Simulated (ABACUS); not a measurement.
Input of an ABACUS 3.10.1 run:

File INPUT:

```
INPUT_PARAMETERS
suffix              HfS2
calculation         scf
basis_type          pw
pseudo_dir          ./
symmetry            1
dft_functional      pz
ecutwfc             40
pseudo_rcut         10
nspin               1
nbands              22
ks_solver           dav
smearing_method     fd
smearing_sigma      0.00367493
scf_thr             1e-08
scf_nmax            100
mixing_type         broyden
mixing_beta         0.7
cal_force           1
cal_stress          1
ecutrho             320
out_chg             1
kpar                4
```

The input STRU:

```
ATOMIC_SPECIES
Hf 178.4900 hf_lda_v1.uspp.F.UPF
S 32.0600 s_lda_v1.4.uspp.F.UPF

LATTICE_CONSTANT
1.8897261246

LATTICE_VECTORS
3.6396641800 0.0000000000 0.0000000000
-1.8198320900 3.1520416411 0.0000000000
0.0000000000 0.0000000000 6.0555624700

ATOMIC_POSITIONS
Direct

Hf
0.0
1
0.0000000000 0.0000000000 0.0000000000 1 1 1

S
0.0
2
0.3333333333 0.6666666667 0.2360479500 1 1 1
0.6666666667 0.3333333333 0.7639520500 1 1 1
```

The input KPT:

```
K_POINTS
0
Gamma
6 6 4 0 0 0
```

Potentials or basis: GBRV ultrasoft 1.5 LDA, plane waves.

Launch:

```console
$ OMP_NUM_THREADS=1 mpirun -np 4 abacus > log
```

(1) Estimate the pressure.

(2) Estimate the band gap on the k mesh.

## Answers

(1) -4.2 GPa.

(2) 1.08 eV, indirect (least direct gap 1.84 eV).

Caveat: spin-orbit coupling is left out, which moves the levels of the heavy elements.

**What was measured.**

From “Stress-Tuned Optical Transitions in Layered 1T-MX2 (M= Hf, Zr, Sn; X= S, Se) Crystals”, 2022, arxiv:2210.12074, for a bulk crystal of HfS2: band gap 1.96 eV (indirect).

Measured gap of HfS2: 1.96 eV (indirect; quoted in “Stress-Tuned Optical Transitions in Layered 1T-MX2 (M= Hf, Zr, Sn; X= S, Se) Crystals”, 2022, arxiv:2210.12074). This calculation gives 1.08 eV (-0.88 eV). Spin-orbit coupling on Hf is left out. The value is that of LDA on a finite k mesh, which can miss the band edges, without temperature or zero-point motion. Semilocal functionals fall short of measured gaps as a rule. The cell is a database's relaxed one, not the measured one, which moves gaps too.

Time and hardware: the LDA band structure behind this (3 atoms in its input) took 1.9 min on 4 MPI ranks of Intel Xeon Platinum 8259CL (Skylake/Cascade Lake). The host was shared with other jobs, which can slow a run.
